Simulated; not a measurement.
# AlRh under changes of volume

One of the cells (13.196 Å³/atom); the others are scaled copies at fixed shape and fractional positions:

```
Rh Al
1.0
     2.97732    0.00000    0.00000
     0.00000    2.97732    0.00000
     0.00000    0.00000    2.97732
Rh Al
1 1
Direct
  0.50000 0.50000 0.50000
  0.00000 0.00000 0.00000
```

The cell comes from a database or a generator and needn't be the stable form of this composition.

* Program: an electronic-structure code
* Functional: r2SCAN
* Potentials or basis: all-electron LAPW, scalar-relativistic
* Cutoff: 246 eV (chosen from the basis error)
* Basis error allowed: 0.001 eV/atom
* k mesh: 9 × 9 × 9
* Occupations: fermi-dirac, width 0.05 eV
* Spin: no spin polarisation

```csv
volume (Å³/atom),energy over the lowest point (meV/atom),pressure (GPa)
12.404,?,?
12.668,15.75,9.8
12.932,3.92,4.7
13.196,0.00,0.2
13.460,3.17,-3.9
13.724,12.69,-7.5
13.988,27.88,-10.8
```

What does the run at 12.404 Å³/atom give?

Energy over the lowest point 36.37 meV/atom; pressure 15.4 GPa.

Worked out: A Birch-Murnaghan fit of order 3 (a polynomial in V^(-2/3)) to the other rows has its minimum at 13.21 Å³/atom with B0 = V·E''(V) = 214 GPa and B' = 4.5. It gives 36.44 meV/atom at 12.404 Å³/atom, against the run's 36.37, and -dE/dV = 15.4 GPa, against 15.4.

Energies are extrapolated to zero smearing.

Cost: 7 timed runs behind this (r2SCAN single point; inputs of 2 atoms) took 9.5 to 10 s of wall time each (median 9.8 s), on one thread of Arm Neoverse V1. Launch command: `dft run input.yaml --threads 1 --pin off --max-ram 3072MiB --backend cpu --events-out ev --progress --plain --runs-dir out`. The hosts were shared with other jobs. The program was a development build.
